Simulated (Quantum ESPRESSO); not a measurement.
A calculation with Quantum ESPRESSO 7.5 of TiAu (ASE script, structure from a P1 CIF):

The input run.py:

```python
import numpy as np
from ase.calculators.espresso import Espresso, EspressoProfile
from ase.io import read

atoms = read('TiAu.cif')

input_data = {
    'control': {'calculation': 'scf', 'prefix': 'pwscf', 'outdir': './tmp', 'tprnfor': True, 'tstress': True, 'disk_io': 'nowf'},
    'system': {'ecutwfc': 45.0, 'ecutrho': 360.0, 'nbnd': 18, 'occupations': 'smearing', 'smearing': 'fd', 'degauss': 0.00367493},
    'electrons': {'conv_thr': 4e-10, 'electron_maxstep': 120, 'mixing_beta': 0.5},
}
pseudopotentials = {'Ti': 'ti_pbesol_v1.4.uspp.F.UPF', 'Au': 'au_pbesol_v1.uspp.F.UPF'}
profile = EspressoProfile(command='mpirun -n 2 pw.x -nk 2', pseudo_dir='pseudo')
dft = Espresso(profile=profile, input_data=input_data, pseudopotentials=pseudopotentials, kpts=(10, 10, 6), koffset=(0, 0, 0))
atoms.calc = dft

print(f'energy {atoms.get_potential_energy():.8f} eV')
print('forces (eV/A)')
print(np.round(atoms.get_forces(), 6))
print('stress (eV/A^3, Voigt)')
print(np.round(atoms.get_stress(), 8))
print(f'Fermi level {dft.get_fermi_level():.4f} eV')
```

File TiAu.cif:

```cif
data_TiAu
_cell_length_a 2.98647593
_cell_length_b 2.98647593
_cell_length_c 4.55401800
_cell_angle_alpha 90.00000000
_cell_angle_beta 90.00000000
_cell_angle_gamma 120.00000000
_space_group_name_H-M_alt 'P1'
_space_group_name_Hall 'P 1'
_space_group_IT_number 1
loop_
_space_group_symop_operation_xyz
'x,y,z'
loop_
_atom_site_label
_atom_site_type_symbol
_atom_site_symmetry_multiplicity
_atom_site_Wyckoff_symbol
_atom_site_fract_x
_atom_site_fract_y
_atom_site_fract_z
_atom_site_occupancy
Au1 Au 1 a 0.3333333333 0.6666666667 0.5000000000 1
Ti1 Ti 1 a 0.0000000000 0.0000000000 0.0000000000 1
```

Potentials or basis: GBRV 1.5 PBEsol.

The run is started by

```sh
$ OMP_NUM_THREADS=1 python run.py
```

Measurements of this composition are mostly on another form, of space group No. 51.

Problem. Write the same calculation in another form: native input, structure typed inline.

Solution. As run:

File pw.in:

```
&CONTROL
  calculation = 'scf'
  prefix = 'pwscf'
  outdir = './tmp'
  pseudo_dir = './pseudo'
  tprnfor = .true.
  tstress = .true.
  disk_io = 'low'
/
&SYSTEM
  ibrav = 0
  celldm(1) = 8
  nat = 2
  ntyp = 2
  ecutwfc = 45
  ecutrho = 360
  nbnd = 18
  occupations = 'smearing'
  smearing = 'fd'
  degauss = 0.00367493
/
&ELECTRONS
  conv_thr = 4d-10
  electron_maxstep = 120
  mixing_beta = 0.5
/
ATOMIC_SPECIES
Au   196.9666 au_pbesol_v1.uspp.F.UPF
Ti    47.8670 ti_pbesol_v1.4.uspp.F.UPF
CELL_PARAMETERS alat
  0.7054526975717   0.0000000000000   0.0000000000000
 -0.3527263487859   0.6109399572609   0.0000000000000
  0.0000000000000   0.0000000000000   1.0757308483270
ATOMIC_POSITIONS crystal
Au     0.3333333333    0.6666666667    0.5000000000
Ti     0.0000000000    0.0000000000    0.0000000000
K_POINTS automatic
10 10 6 0 0 0
```

File pp_density.in:

```
&INPUTPP
  prefix = 'pwscf'
  outdir = './tmp'
  filplot = 'density.dat'
  plot_num = 0
/
&PLOT
  nfile = 1
  filepp(1) = 'density.dat'
  iflag = 3
  output_format = 6
  fileout = 'density.cube'
/
```

The input pp_potential.in:

```
&INPUTPP
  prefix = 'pwscf'
  outdir = './tmp'
  filplot = 'potential.dat'
  plot_num = 11
/
&PLOT
  nfile = 1
  filepp(1) = 'potential.dat'
  iflag = 3
  output_format = 6
  fileout = 'potential.cube'
/
```

Potentials or basis: GBRV 1.5 PBEsol.

Launch:

```sh
$ OMP_NUM_THREADS=1 mpirun -n 2 pw.x -nk 2 -in pw.in > pw.out
$ OMP_NUM_THREADS=1 mpirun -n 1 pp.x -in pp_density.in > pp_density.out
$ OMP_NUM_THREADS=1 mpirun -n 1 pp.x -in pp_potential.in > pp_potential.out
```

Both were run:

|  | ASE script, structure from a P1 CIF | native input, structure typed inline |
| --- | --- | --- |
| Pressure | -7.5 GPa | -7.5 GPa |
| Band gap on the k mesh | none (metal or under the smearing width) | none (metal or under the smearing width) |

Keys that steer only the numerical path or the files written may differ.

Run times: of two timed runs behind this (PBEsol single point; inputs of 2 atoms), the shorter needed 20 s of wall time and the longer 21 s, on 2 MPI ranks of Arm Neoverse V2. The hosts were shared with other jobs, which can slow a run.
